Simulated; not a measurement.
# Self-consistent states of KNiF₃ (Pm-3m)

All numbers are calculated (PBE+U, U = 6.0 eV, J = 0.7 eV (Liechtenstein form) on Ni d, fully localised double counting, scalar-relativistic datasets, 420 eV, PAW set soft_2, 5×5×5 mesh, Gaussian smearing of 0.05 eV) with a plane-wave PAW code.

```
K Ni F
1.0
     4.00000    0.00000    0.00000
     0.00000    4.00000    0.00000
     0.00000    0.00000    4.00000
K Ni F
1 1 3
Direct
  0.00000 0.00000 0.00000
  0.50000 0.50000 0.50000
  0.50000 0.50000 0.00000
  0.00000 0.50000 0.50000
  0.50000 0.00000 0.50000
```

The structure is that of a cell as deposited in COD, unrelaxed.

Cell and atoms stay fixed, and the cell was started in 11 ways, without spin–orbit coupling. The starts were built for 8 d electrons on Ni, a formal count that the converged states needn't keep. Starting moments of the plain starts: Ni2 2.00 μB (atoms counted from 1).

**Question.** How many distinct unconstrained states are reached, over what range, and what is the lowest like? The starts that converged:
- ferromagnetic start, free, symmetry kept, no search
- total moment locked, 1.80 μB per cell (constrained)
- site moments held at Ni2 1.06 μB (constrained)
- site moments held at Ni2 1.85 μB (constrained)
- total moment locked at zero, no site moments, 0.00 μB per cell (constrained)
- ferromagnetic start, free, default search
- total moment locked, 1.50 μB per cell (constrained)
- ferromagnetic start, free, natural orbitals of the symmetric run filled by rank
- total moment locked, 1.00 μB per cell (constrained)
- total moment held at first, then free, 1.00 μB per cell
- no spin polarisation

**Answer.** 1 distinct free state (told apart by 2 meV/atom, or by moments or gap). The lowest has 8 d electrons in filled orbitals, 2 of them unpaired, the high-spin filling, a gap of 4.46 eV and a whole-number cell moment of 2 μB, as a collinear insulator must have; it came from: total moment held at first, then free, 1.00 μB per cell; ferromagnetic start, free, default search; ferromagnetic start, free, symmetry kept, no search; ferromagnetic start, free, natural orbitals of the symmetric run filled by rank.

Energies count from the lowest free state found; constrained states (a lock kept on the moments, or spin off) can lie above or below free ones. A natural orbital (eigenvector of a shell's occupation matrix) is counted as filled above 0.75 (0.9 in a metal) and as partly filled from 0.35 up to that; ↑ and ↓ are the spin channels.

| state | reached from | ΔE (meV/atom) | gap (eV) | P (GPa) | cell spin moment (μB) | site spin moments (μB) | shell filling | Hubbard energy (eV/cell) | flags |
| --- | --- | --- | --- | --- | --- | --- | --- | --- | --- |
| 1 | total moment held at first, then free, 1.00 μB per cell; ferromagnetic start, free, default search; ferromagnetic start, free, symmetry kept, no search; 1 more | 0.0 | 4.46 | 6.3 | 2.00 | Ni 1.76 | Ni 5↑ 3↓, 8.17 e | 0.17 | – |
| 2 | site moments held at Ni2 1.85 μB (constrained) | 10.1 | 5.46 | – | 2.00 | Ni 1.85 | Ni 5↑ 3↓, 8.14 e | 0.11 | lock stalled near its target |
| 3 | total moment locked, 1.80 μB per cell (constrained) | 86.1 | metal | 6.0 | 1.80 | Ni 1.63 | Ni 5↑ 3↓, 8.24 e | 0.50 | – |
| 4 | total moment locked, 1.50 μB per cell (constrained) | 205.6 | metal | 5.4 | 1.50 | Ni 1.42 | Ni 5↑ 3↓, 8.32 e | 0.99 | – |
| 5 | site moments held at Ni2 1.06 μB (constrained) | 303.4 | metal | – | 1.38 | Ni 1.06; F 0.06 | Ni 5↑ 3↓, 8.39 e | 1.49 | lock stalled near its target |
| 6 | total moment locked, 1.00 μB per cell (constrained) | 371.3 | metal | 3.9 | 1.00 | Ni 1.00 | Ni 3↑(+2 partly) 3↓, 8.41 e | 1.74 | – |
| 7 | total moment locked at zero, no site moments, 0.00 μB per cell (constrained) | 534.6 | metal | 2.1 | 0.00 | under 0.05 | Ni 3↑(+2 partly) 3↓(+2 partly), 8.48 e | 2.52 | – |
| 8 | no spin polarisation | 534.6 | metal | 2.1 | 0.00 | under 0.05 | Ni 3 filled, 2 partly in each spin, 8.48 e | 2.52 | – |

Natural occupations of the lowest free state (state 1): Ni2 spin up: 1.00 1.00 1.00 1.00 1.00; Ni2 spin down: 0.09 0.09 1.00 1.00 1.00. Since all bands are wholly filled or empty, the fractional occupations (0.09) come from mixing of the shell with the neighbours' orbitals (covalency), not from partly filled bands.

All 4 free starts end within 3 meV/atom of the lowest, so here the result hardly hangs on the start.

With one Ni ion in the cell, Ni moments can't oppose each other.

In the lowest free state the fixed cell carries a pressure of 6.3 GPa (the cell is smaller than this level of theory would relax to); relaxing would change energies and could change the order of close states.

Measured magnetic order: antiferromagnetic, with a Néel temperature of 244.8 K (quoted in “Incipient geometric lattice instability of cubic fluoroperovskites”, 2021, arxiv:2110.13026). The lowest state here has parallel moments, the only order that a cell with one magnetic ion allows, so it isn't the measured ground state.

A still lower state can't be excluded. For metallic states the mesh is coarse, so energy differences carry some meV/atom. The value of U was drawn from a range and not derived for this compound; another value can change gaps, moments and the order of states. Stress under a held lock on site moments or directions isn't converged. Gaps are Kohn–Sham gaps over the k-mesh alone and may be smaller between its points.

Cost: 11 timed runs behind this (inputs of 5 atoms) took 0.97 to 4.8 s of wall time each (median 1.8 s), on 4 threads of Arm Neoverse V2. Launch command: `dft run input.yaml --threads 4 --pin off --max-ram 6144MiB --backend cpu --events-out ev --progress --plain --runs-dir out`. The hosts were shared, and the program was a development build.
